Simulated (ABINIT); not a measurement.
Here is an ABINIT 10.8.3 (patched build) calculation.

The input run.abi:

```
# Datasets: ground state, then fixed potential
ndtset 2

# Pseudopotentials
pp_dirpath "./"
pseudos "Hf.GGA_PBE-JTH.xml, S.GGA_PBE-JTH.xml"

# Structure
acell 5.1340115123 3.59888445 9.1690962096 Angstrom
rprim
     1.0000000000     0.0000000000     0.0000000000
     0.0000000000     1.0000000000     0.0000000000
    -0.1315159004     0.0000000000     0.9913140612
ntypat 2
znucl 72 16
natom 8
typat 1 1 2 2 2 2 2 2
xred
     0.7144151500     0.2500000000     0.3486404600
     0.2855848500     0.7500000000     0.6513595400
     0.4728427800     0.7500000000     0.1780485500
     0.5271572200     0.2500000000     0.8219514500
     0.7622976400     0.7500000000     0.5519010100
     0.2377023600     0.2500000000     0.4480989900
     0.1242709600     0.2500000000     0.8218152200
     0.8757290400     0.7500000000     0.1781847800
chkprim 0
chksymtnons 0
tolsym 1.0e-6

# Plane-wave basis
ecut 24.0
pawecutdg 46.0

# Exchange and correlation
ixc -497498
usekden 1
pawxcdev 0

# Bands and occupations
occopt 3
tsmear 0.05 eV

# SCF cycle
nstep 100

# Output
iomode 3
prtwf 0
prteig 0
prtebands 0
prtden1 1
prtkden1 1

# Dataset 1
kptopt1 1
ngkpt1 4 5 2
nshiftk1 1
shiftk1 0.0 0.0 0.0
nband1 36
tolvrs1 1.0e-7

# Dataset 2: bands along G-Y-H-C-E-M1-A-X-H1
iscf2 -2
getden2 1
getkden2 1
nband2 42
nbdbuf2 4
tolwfr2 1.0e-11
kptopt2 -8
ndivsm2 6
prteig2 1
kptbounds2
     0.0000000000     0.0000000000     0.0000000000
     0.0000000000     0.0000000000     0.5000000000
    -0.4713328177     0.0000000000     0.6107071406
    -0.5000000000     0.0000000000     0.5000000000
    -0.5000000000     0.5000000000     0.5000000000
    -0.5286671823     0.5000000000     0.3892928594
    -0.5000000000     0.5000000000     0.0000000000
    -0.5000000000     0.0000000000     0.0000000000
    -0.5286671823     0.0000000000     0.3892928594
```

Potentials or basis: JTH PAW PBE v2.0.

Run with:

```bash
$ mpirun --bind-to none -np 4 abinit run.abi > log 2>&1
```

Q: What does it give for the largest force?

A: 0.185 eV/Å.

Q: Estimate the pressure.

A: 0.7 GPa.

Q: What does it give for the band gap along the path?

A: 1.48 eV, indirect (least direct gap 1.51 eV).

Levels at the corners of the path, in eV from the valence-band top:
| point | band 28 | band 29 | band 30 | band 31 | band 32 | band 33 |
| --- | --- | --- | --- | --- | --- | --- |
| Γ | -0.26 | -0.16 | 0.00 | 1.55 | 2.20 | 4.11 |
| Y | -0.28 | -0.21 | -0.03 | 1.48 | 2.28 | 4.09 |
| H | -0.44 | -0.24 | -0.22 | 1.84 | 1.99 | 2.24 |
| C | -0.51 | -0.25 | -0.22 | 1.81 | 2.00 | 2.23 |
| E | -1.59 | -1.06 | -1.06 | 2.18 | 2.18 | 4.00 |
| M1 | -1.58 | -1.05 | -1.05 | 2.20 | 2.20 | 3.96 |
| A | -1.65 | -0.97 | -0.97 | 2.17 | 2.17 | 3.93 |
| X | -0.21 | -0.21 | -0.17 | 1.81 | 2.01 | 2.21 |
| H1 | -0.44 | -0.24 | -0.22 | 1.84 | 1.99 | 2.24 |

Caveat: the PAW data sets were made with another functional, which shifts forces and pressure a little; spin-orbit coupling is left out, which moves the levels of the heavy elements.

**Experimental background.**

“Insulator-to-superconductor transition in quasi-one-dimensional HfS3 under pressure”, 2021, arxiv:2111.02060 reports, for a bulk crystal of HfS3: band gap 2.45 eV (optical).

Against the measured gap of HfS3, 2.45 eV (optical; “Insulator-to-superconductor transition in quasi-one-dimensional HfS3 under pressure”, 2021, arxiv:2111.02060), the calculated 1.48 eV is off by -0.97 eV. Spin-orbit coupling on Hf is left out. The value is that of r2SCAN, without temperature or zero-point motion. The cell is a database's relaxed one, not the measured one, which moves gaps too.

The r2SCAN band structure behind this (8 atoms in its input) needed 24 min on 4 MPI ranks of Arm Neoverse V2. The host was shared with other jobs, which can slow a run.
